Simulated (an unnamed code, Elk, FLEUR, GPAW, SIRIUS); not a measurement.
Equation of state of CuZn under PBE

The structure is cubic, space group Pm-3m (No. 221). Conventional cell: a = 2.945 Å, b = 2.945 Å, c = 2.945 Å, α = 90.00°, β = 90.00°, γ = 90.00°. Zn (site symmetry m-3m) has 8 Cu at 2.55 Å as nearest neighbours. Cu (site symmetry m-3m) is surrounded by 8 Zn at 2.55 Å.

The cell was scaled at fixed shape and fractions and run with SIRIUS, all-electron FP-LAPW, apw+lo standard; PBE, k mesh 9 × 9 × 9 on the cell of 2 atoms, fermi-dirac occupations of 0.05 eV, no spin polarisation, no spin-orbit coupling. Energies are those that the program minimises, any entropy of the smearing included. For a metal such a mesh isn't converged to the digits shown.

```csv
V (Å³/atom),energy over the lowest row (meV/atom)
12.0048,33.39
12.2602,17.98
12.5156,7.64
12.7710,1.73
13.0264,0.00
13.2819,?
13.5373,6.52
```

Question: Fit the third-order Birch-Murnaghan form, give V0, B0 and B′, and predict the energy left open.

Answer: With y = (V0/V)^(2/3), E = E0 + (9 V0 B0/16) [(y - 1)³ B′ + (y - 1)² (6 - 4y)]. Least squares through the rows shown give V0 = 13.0256 Å³/atom, E0 = -0.04 meV, B0 = 113.3 GPa (1 eV/Å³ = 160.218 GPa) and B′ = 5.15, with a largest miss of 0.06 meV, so B0 and B′ are loose. At V = 13.2819 the form with these constants gives 1.67 meV; the run gave 1.63 meV an atom. Other set-ups at this level, from all their volumes (Å³/atom, GPa): unnamed code, unnamed-code PAW (earlier soft set): V0 13.038, B0 113.7; Elk, all-electron APW+lo, large basis: V0 13.038, B0 113.6; FLEUR, all-electron, FLAPW: V0 13.040, B0 113.9; GPAW, GPAW PAW data sets (gpaw-data 1.2.1): V0 13.092, B0 113.

Wall times with 2 atoms in the input: PBE equation of state in the unnamed code, 8.7 s on one thread. The hosts were shared, so the times are rough. The unnamed code was a development build.
